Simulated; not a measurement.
The cell is GeSe₂ (I-42d) from a database of computed structures; cell and atoms were relaxed with r2SCAN. Around Ge lie 4 Se at 2.37 Å; around Se lie 2 Ge at 2.37 Å.

Space group I-42d (No. 122). a = 5.958 Å, b = 5.958 Å, c = 9.540 Å, α = 90.00°, β = 90.00°, γ = 90.00°

| atom | site | symmetry | x | y | z |
| --- | --- | --- | --- | --- | --- |
| Ge | 4a | -4.. | 0.0000 | 0.5000 | 0.2500 |
| Se | 8d | .2. | 0.2500 | 0.2636 | 0.3750 |

The questions ask for values computed with a PAW code on this geometry. The values are computed, spin-unpolarised, and not measurements.

Given (6×6×6 mesh): r2SCAN gives an indirect gap of 1.99 eV, from Γ to Γ–M (0.93 of the way from Γ); the least direct gap is 2.24 eV at Γ.

Problem. What does PBE give for the gap (6×6×6 mesh)?

Solution. PBE gives an indirect gap of 1.68 eV, from Γ to Γ–M (0.90 of the way from Γ); the least direct gap is 1.83 eV at Γ. The gap differs by -0.32 eV from r2SCAN's.

Problem. What does DDH-PBE0 give for the gap (4×4×4 mesh)?

Solution. DDH-PBE0 gives an indirect gap of 2.53 eV, from Γ to Γ–M (0.93 of the way from Γ); the least direct gap is 2.69 eV at Γ. The share of exact exchange is 0.139. The gap differs by +0.54 eV from r2SCAN's.

Problem. Roughly how does the cost of the DDH-PBE0 run (4×4×4) compare with r2SCAN's (6×6×6)?

Solution. About 14 times as much (29 core-minutes against 120 core-seconds, on 4 threads of Arm Neoverse N1, with other jobs on the host).

Spin-orbit coupling is left out.

Where an edge lies off the special points, it is a point of the mesh or the k point where a search put PBE's edge or least direct gap, reused for the other functionals, whose own edges may lie a little apart; PBE's own value is read along its path and can be a few hundredths of an eV high.

The meshes of the hybrids are coarse, so their gaps aren't converged to the digits shown.

Run but not listed, since they were read on a mesh alone, on too coarse a mesh, or into states of the vacuum: LC-ωPBE.
